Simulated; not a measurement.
**TlSe: the band gap up the ladder of functionals**

An exercise on one series of results from a longer session: the logs are not shown, and one member is left open.

Program: an electronic-structure code. PAW datasets, plane waves. Calculated at 0 K for a non-magnetic cell.

### Starting point

The cell was relaxed beforehand with r2SCAN+rVV10.

It is tetragonal, I4/mcm (No. 140); a = 8.022 Å, c = 7.028 Å in the conventional setting, 28.27 Å³ an atom. Around Tl lie 8 Se at 3.43 Å and 2 Tl at 3.51 Å; around Tl lie 4 Se at 2.70 Å; around Se lie 6 Tl at 2.70–3.43 Å.

The structure in full:

```cif
data_structure
_symmetry_space_group_name_H-M 'I4/mcm'
_symmetry_Int_Tables_number 140
_cell_length_a 8.0224
_cell_length_b 8.0224
_cell_length_c 7.0282
_cell_angle_alpha 90.000
_cell_angle_beta 90.000
_cell_angle_gamma 90.000
_cell_volume 452.33
loop_
_atom_site_label
_atom_site_type_symbol
_atom_site_symmetry_multiplicity
_atom_site_Wyckoff_symbol
_atom_site_fract_x
_atom_site_fract_y
_atom_site_fract_z
_atom_site_occupancy
Tl1 Tl 4 a 0.00000 0.00000 0.25000 1
Tl2 Tl 4 b 0.00000 0.50000 0.25000 1
Se1 Se 8 h 0.18018 0.68018 0.00000 1
```

The first run:

The input, input.yaml:

```yaml
crystal:
  lattice:
    - [-4.0111862746, 4.0111862746, 3.5141077406]
    - [4.0111862746, -4.0111862746, 3.5141077406]
    - [4.0111862746, 4.0111862746, -3.5141077406]
  atoms:
    - { symbol: Tl, position: [0.25, 0.25, 0.0] }
    - { symbol: Tl, position: [0.75, 0.75, 0.0] }
    - { symbol: Tl, position: [0.75, 0.25, 0.5] }
    - { symbol: Tl, position: [0.25, 0.75, 0.5] }
    - { symbol: Se, position: [0.6801827926, 0.1801827926, 0.8603655851] }
    - { symbol: Se, position: [0.1801827926, 0.3198172074, 0.5] }
    - { symbol: Se, position: [0.3198172074, 0.8198172074, 0.1396344149] }
    - { symbol: Se, position: [0.8198172074, 0.6801827926, 0.5] }
kpoints:
  mp_grid: { grid: [6, 6, 6] }
  band_path:
    path:
      - [[0.0, 0.0, 0.0], [-9.139703482311e-18, 9.139703482311e-18, 0.5], [-0.5, 0.5, 0.5], [0.0, 0.0, 0.0], [0.4418776950248, 0.4418776950248, -0.4418776950248]]
      - [[-0.4418776950248, 0.5581223049752, 0.4418776950248], [-0.5, 0.5, 0.5]]
      - [[-9.139703482311e-18, 9.139703482311e-18, 0.5], [0.25, 0.25, 0.25], [-9.335041504806e-18, 0.5, 9.335041504806e-18], [0.0, 0.0, 0.0]]
    npoints: 10
hamiltonian:
  xc: pbe
scf:
  occupations: { method: fermi_dirac, width: 0.02 }
  n_extra_bands: 6
output:
  forces: true
  stress: true
  eigenvalues: true
```

On the command line:

```bash
$ dft run input.yaml --threads 2 --pin off --max-ram 29491MiB --backend cpu --events-out ev --progress --plain --runs-dir out
```

Among the steps run: Band structure with PBE; r2SCAN; Single point with HSE06; PBE+SOC at the same geometry.

One table of the session follows, with a row left open; its other results are not shown here.

```
  level  gap (eV)
    PBE     -0.05
 r2SCAN         ?
  HSE06      0.48
PBE+SOC     -0.08
```

Q: Estimate the row for r2SCAN from the others.

**Answer.** gap (eV): 0.16. In the column «gap (eV)» it lies between PBE (-0.05) and HSE06 (0.48).

Meshes: PBE 6×6×6, r2SCAN 6×6×6, HSE06 4×4×4, PBE+SOC 6×6×6

Limits of these values: Warnings in the runs' records: stress scf threshold loose, stress exchange threshold loose.

Time and hardware: 4 timed runs behind this (inputs of 8 atoms) took 16 s to 2 min of wall time each, on 2 threads of AMD EPYC 7R13 (Zen 3), plus one NVIDIA H100 GPU for 2 of the runs. Of these: PBE band structure, 21 s on 2 threads; r2SCAN single point, 27 s on 2 threads; HSE06 single point, 2 min on one NVIDIA H100 GPU, with 2 threads. This isn't a like-for-like benchmark. The hosts were shared with other jobs. The program was a development build.
